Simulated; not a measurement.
# ZrO2: a line through an energy map

One table from this session's results is given with a row withheld; the runs are named, their logs left out.

Computed with an electronic-structure code (DFT PBEsol, scalar-relativistic, plane waves, PAW, unless a step's input says otherwise).

17 further runs of the same task are left out: 17 set aside as unsound or not needed.

## The system as given

The structure is orthorhombic, space group Pnma (No. 62). Conventional cell: a = 5.553 Å, b = 3.319 Å, c = 6.472 Å, α = 90.00°, β = 90.00°, γ = 90.00°. Around Zr (site symmetry m) lie 7 O at 2.13 to 2.29 Å. O (site symmetry m) is surrounded by 3 Zr at 2.17 to 2.29 Å. Around O (site symmetry m) lie 4 Zr at 2.13 to 2.16 Å.

Coordinates:

```
CELL_PARAMETERS angstrom
5.55254 0.00000 0.00000
0.00000 3.31917 0.00000
0.00000 0.00000 6.47164
ATOMIC_POSITIONS crystal
Zr 0.75326 0.25000 0.11103
Zr 0.24674 0.75000 0.88897
Zr 0.25326 0.25000 0.38897
Zr 0.74674 0.75000 0.61103
O 0.97570 0.75000 0.33886
O 0.02430 0.25000 0.66114
O 0.47570 0.75000 0.16114
O 0.52430 0.25000 0.83886
O 0.85995 0.75000 0.92544
O 0.14005 0.25000 0.07456
O 0.35995 0.75000 0.57456
O 0.64005 0.25000 0.42544
```

It goes back to an entry of the Materials Project, which need not be the stable form.

It is the result of an earlier relaxation at this level (volume 9.94 Å³/atom; gap on the mesh: 2.84 eV).

## Plan of the line

Atoms count from 1 in the order of the input.

The energy is mapped over a free internal coordinate and the cell.

First coordinate, shift of O9 along [0 0 1], its symmetry partners moved as symmetry demands (measured in the relaxed cell): 7 values from −0.256 Å. Second coordinate, volume per atom at fixed shape: 7 values from 9.144 to 10.734 Å³.

Nothing else is relaxed (all other coordinates fixed). Energies count from the relaxed crystal. Points are written as (first, second).

Set-up of the first run:

input.yaml reads:

```yaml
crystal:
  lattice:
    - [5.4519875231, 0.0, 0.0]
    - [0.0, 3.2590621707, 0.0]
    - [0.0, 0.0, 6.3544390153]
  atoms:
    - { symbol: Zr, position: [0.7532561279, 0.25, 0.1110261119] }
    - { symbol: Zr, position: [0.2467438721, 0.75, 0.8889738881] }
    - { symbol: Zr, position: [0.2532561279, 0.25, 0.3889738881] }
    - { symbol: Zr, position: [0.7467438721, 0.75, 0.6110261119] }
    - { symbol: O, position: [0.9757016428, 0.75, 0.338857752] }
    - { symbol: O, position: [0.0242983572, 0.25, 0.661142248] }
    - { symbol: O, position: [0.4757016428, 0.75, 0.161142248] }
    - { symbol: O, position: [0.5242983572, 0.25, 0.838857752] }
    - { symbol: O, position: [0.8599453482, 0.75, 0.9650013805] }
    - { symbol: O, position: [0.1400546518, 0.25, 0.0349986195] }
    - { symbol: O, position: [0.3599453482, 0.75, 0.5349986195] }
    - { symbol: O, position: [0.6400546518, 0.25, 0.4650013805] }
basis:
  ecutwfc: 520.0
kpoints:
  mp_grid: { grid: [4, 8, 4] }
hamiltonian:
  xc: pbesol
  pseudopotentials: { kind: paw, paw: { folder: soft_1 } }
scf:
  occupations: { method: gaussian, width: 0.05 }
output:
  forces: true
  stress: true
  eigenvalues: true
```

On the command line:

```console
> dft run input.yaml --threads 4 --pin off --max-ram 8192MiB --backend cpu --events-out ev --progress --plain --runs-dir out
```

Among the steps run: Grid point (0.256 Å, 9.409 Å³); The run at (0.256 Å, 9.674 Å³); Grid point (0.256 Å, 10.204 Å³); Point (0.256 Å, 10.469 Å³); Point (0.256 Å, 10.734 Å³).

One of the session's tables, all rows but one given; the rest of the session is left out.

| volume per atom at fixed shape (Å³) | energy (meV/atom) | slope (meV/atom per Å³) | pressure (GPa) | band gap on the k-mesh (eV) | largest force on an atom (eV/Å) |
| --- | --- | --- | --- | --- | --- |
| 9.144 | 261 | −232 | 37.1 | 3.35 | 4.44 |
| 9.409 | 209 | −161 | 25.9 | 3.28 | 4.08 |
| 9.674 | 175 | −100 | 16.1 | 3.21 | 3.74 |
| 9.939 | 155 | −47 | 7.5 | 3.15 | 3.43 |
| 10.204 | 149 | −1 | 0.1 | 3.07 | 3.14 |
| 10.469 | ? | ? | ? | ? | ? |
| 10.734 | 170 | 75 | −12.1 | 2.91 | 2.63 |

Estimate the missing values for volume per atom at fixed shape (Å³) = 10.469.

Worked estimate for «energy (meV/atom)». A straight line through the neighbours (10.204, 149) and (10.734, 170) gives 149 + (170 − 149) × (10.469 − 10.204) / (10.734 − 10.204) = 159; a parabola fitted to 3 rows on both sides gives 154.

**Answer.** energy (meV/atom): 154; slope (meV/atom per Å³): 40; pressure (GPa): −6.4; band gap on the k-mesh (eV): 2.99; largest force on an atom (eV/Å): 2.87. In «energy (meV/atom)» the line misses by +5 and the parabola by +0.

Energies count from the relaxed crystal. Rows without a step come from runs not printed here or follow by symmetry. Slopes come from the forces (and the stress, where the cell changes), not from differences of energies.

What this shows: The lowest point of the line is at 10.204 Å³, 149 meV/atom from the zero. A fit to energies and slopes at the lowest point and its two neighbours puts the minimum at 10.2081 Å³, with a curvature of about 160 meV/atom per (Å³)². V·d²E/dV² there is about 270 GPa, a bulk modulus under this line's constraint. The highest point computed, at 9.144 Å³, lies 112 meV/atom above the lowest. This is one cut through a surface in two coordinates; the map's lowest point lies off it.

Limits of these values: Warnings in the runs' records: pseudo functional mismatch.

Cost: 7 timed runs behind this (inputs of 12 atoms) took 12 s to 11 min of wall time each (median 14 s), on 4 threads of Arm Neoverse N1. Of these: PBEsol single point (5 runs), 12 to 14 s each; PBEsol cell relaxation, 76 s. Each time covers all that its run computed. The hosts were shared, and the program was a development build.
